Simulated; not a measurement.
YMg, space group P-3m1, a phonon calculation by finite displacements

Program: an electronic-structure code, Python API.

Typed at the interpreter:
```pycon
>>> from dataclasses import dataclass
>>> from pathlib import Path
>>> import dft as az
>>> import numpy as np
>>> @dataclass(frozen=True)
... class RunConfig:
...     xc: str = "pbesol"
...     sigma: float = 0.15
...     kgrid: tuple[int, ...] = (9, 9, 3)
...
>>> opts = RunConfig()
>>> lattice = az.Lattice.of(
...     [3.41705, 0.0, 0.0],
...     [-1.70852, 2.95925, 0.0],
...     [0.0, 0.0, 11.24178],
... )
>>> sites = [
...     ("Y", [2 / 3, 1 / 3, 0.87089]),
...     ("Y", [1 / 3, 2 / 3, 0.1291]),
...     ("Mg", [1 / 3, 2 / 3, 0.61802]),
...     ("Mg", [2 / 3, 1 / 3, 0.38198]),
... ]
>>> system = az.Crystal(lattice=lattice)
>>> for symbol, position in sites:
...     system = system.atom(symbol, position)
...
>>> system.resolved().sites[-1]
Site(symbol='Mg', position=(0.6666666666666666, 0.3333333333333333, 0.38198), moment=None, axis=None, held=None, saved=None)
>>> # the cell itself: zone-centre modes alone
>>> job = (
...     system.calculation()
...     .functional(opts.xc)
...     .accuracy("medium")  # preset for grids and thresholds
...     .occupations(az.OccupationsMethod.COLD, width=opts.sigma)  # the run then minimises F = E - TS
...     .scf(algorithm="direct_min")
...     .kpoints(*opts.kgrid)  # sampling of the Brillouin zone
...     .phonons("fd", supercell=1)
... )
>>> outcome = job.run(threads=1, runs_dir="phonon_runs")
DeckWarning: the atoms were moved onto the symmetric positions of the space group found under crystal.symmetry.tolerance 1.0e-5 (fractional; no operation is sought that the atoms, as they stand in a round, miss by more than twice it, and no atom is moved by [...]
DeckWarning: basis.ecutwfc = 420 eV, auto-derived from the records' recommended cutoffs: set by Y (normal level)
>>> folder = Path(outcome.output_folder) / "results"
>>> ph = outcome.phonons
>>> print("modes at Gamma (1/cm):", np.round(ph.gamma_omega_inv_cm, 1) + 0.0)
modes at Gamma (1/cm): [  0.    0.    0.   63.   63.   72.2  72.2 100.9 100.9 111.  141.9 199.3]
>>> print(f"{ph.n_members} displaced supercells, sum-rule residual {ph.asr_residual_pre_ev_ang2:.1e} eV/A^2")
4 displaced supercells, sum-rule residual 1.3e-04 eV/A^2
>>> optical = np.sort(ph.gamma_omega_inv_cm)
>>> print("imaginary modes at Gamma:", int((optical < -10).sum()), "- highest mode", round(float(optical[-1]), 1), "1/cm")
imaginary modes at Gamma: 0 - highest mode 199.3 1/cm
```

What to keep in mind:
- The settings weren't tested for convergence.
- No spin polarisation was allowed.
- The cell isn't relaxed first, so the values belong to this volume.
- This cell is a computed structure, which may not be the phase found in nature.
- Warnings are shown shortened and without file and line.
- The structure is taken as given and the supercell is small; imaginary modes can come from an unrelaxed or unstable start. Phonons of metals also depend on mesh and smearing.
- Run time: 80 s on 1 thread of Arm Neoverse V2, on a shared host, peak memory 0.54 GiB.
